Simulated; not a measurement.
All numbers below come from DFT PBE, scalar-relativistic, plane waves, PAW. Settings: cutoff 420 eV, Γ-centred meshes spaced at most about 0.3 Å⁻¹, and about 0.25 Å⁻¹ or finer for metals (2π included), Gaussian smearing. No spin polarisation in the final relaxations.

These are static total energies at zero pressure.

Compare these two cells of Al3Cu, each relaxed at this level.

A.

```yaml
crystal:
  lattice:
    - [2.09432, -5.79599, 0.00000]
    - [2.09432, 5.79599, 0.00000]
    - [0.00000, 0.00000, 2.82105]
  atoms:
    - { symbol: Al, position: [0.81842, 0.18158, 0.00000] }
    - { symbol: Al, position: [0.18158, 0.81842, 0.00000] }
    - { symbol: Al, position: [0.50000, 0.50000, 0.00000] }
    - { symbol: Cu, position: [0.00000, 0.00000, 0.50000] }
```

B.

```yaml
crystal:
  lattice:
    - [2.80297, 0.00000, 0.00000]
    - [0.00000, 2.80297, 0.00000]
    - [0.00000, 0.00000, 7.67585]
  atoms:
    - { symbol: Al, position: [0.00000, 0.00000, 0.50000] }
    - { symbol: Al, position: [0.50000, 0.50000, 0.22278] }
    - { symbol: Al, position: [0.50000, 0.50000, 0.77722] }
    - { symbol: Cu, position: [0.00000, 0.00000, 0.00000] }
```

Problem. Which is lower in energy, and by how much?

Solution. B is lower, by 110 meV/atom. A has space group Cmmm (No. 65), 17.1 Å³/atom and no gap on its mesh; B has Al and Cu ordered on fcc sites, space group P4/mmm (No. 123), 15.1 Å³/atom and no gap. Counting all near atoms (those within 1.25 times the shortest distance at each site; a plus sign parts nearer from farther groups; a slash parts the counts of unlike sites), A has Al 8/4+6, Cu 8+2 and B has Al 12, Cu 12. The denser one is the lower, and pressure would at first widen the difference. Origin: A was invented; B is a Materials Project cell, relaxed.

Cells relaxed within their symmetry can be saddle points.

Of two of the runs behind this (PBE cell relaxation; inputs of 4 atoms), the shorter took 49 s of wall time and the longer 1.7 min, on one thread of Arm Neoverse V2. Launch command: `dft run input.yaml --threads 1 --pin off --max-ram 2560MiB --backend cpu --events-out ev --progress --plain --runs-dir out`. The hosts were shared, and the program was a development build.
